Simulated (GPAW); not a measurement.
MgS (Niningerite):

```
S Mg
1.0
     0.00000    2.60165    2.60165
     2.60165    0.00000    2.60165
     2.60165    2.60165    0.00000
S Mg
1 1
Cartesian
  2.6016 2.6016 2.6016
  0.0000 0.0000 0.0000
```

- Program: GPAW 26.7.0
- Task: relaxation of cell and atoms
- Functional: PBEsol
- Dispersion: D4
- Potentials or basis: PAW data sets generated in the run's folder for this functional
- Cutoff: 800 eV
- Basis: pw
- k mesh: 9 × 9 × 9
- Occupations: fermi-dirac, width 0.05 eV
- Spin: no spin polarisation

At the start: pressure -2.3 GPa; volume 17.61 Å³/atom.

Q: How do energy, volume and symmetry change on relaxing?

A: Over 3 steps the energy falls by 3.8 meV/atom and the volume is 17.07 Å³/atom (-3.1 %); space group Fm-3m (No. 225, to 0.05 Å).

The path:
```csv
step,energy change (eV),largest force (eV/Å),pressure (GPa),volume (Å³)
1,0.0000,0.0000,-2.33,35.22
2,-0.0025,0.0000,-1.93,35.03
3,-0.0076,0.0000,0.07,34.14
```

Final structure:
```
CELL_PARAMETERS angstrom
0.00000 2.57479 2.57479
2.57479 0.00000 2.57479
2.57479 2.57479 0.00000
ATOMIC_POSITIONS crystal
S 0.50000 0.50000 0.50000
Mg 0.00000 0.00000 0.00000
```

Caveat: the real-space grid changes only in steps as the cell moves.

Cost: the PBEsol+D4 cell relaxation behind this (2 atoms in its input) took 1.7 min on one thread of Arm Neoverse V1. The host was shared with other jobs, which can slow a run.
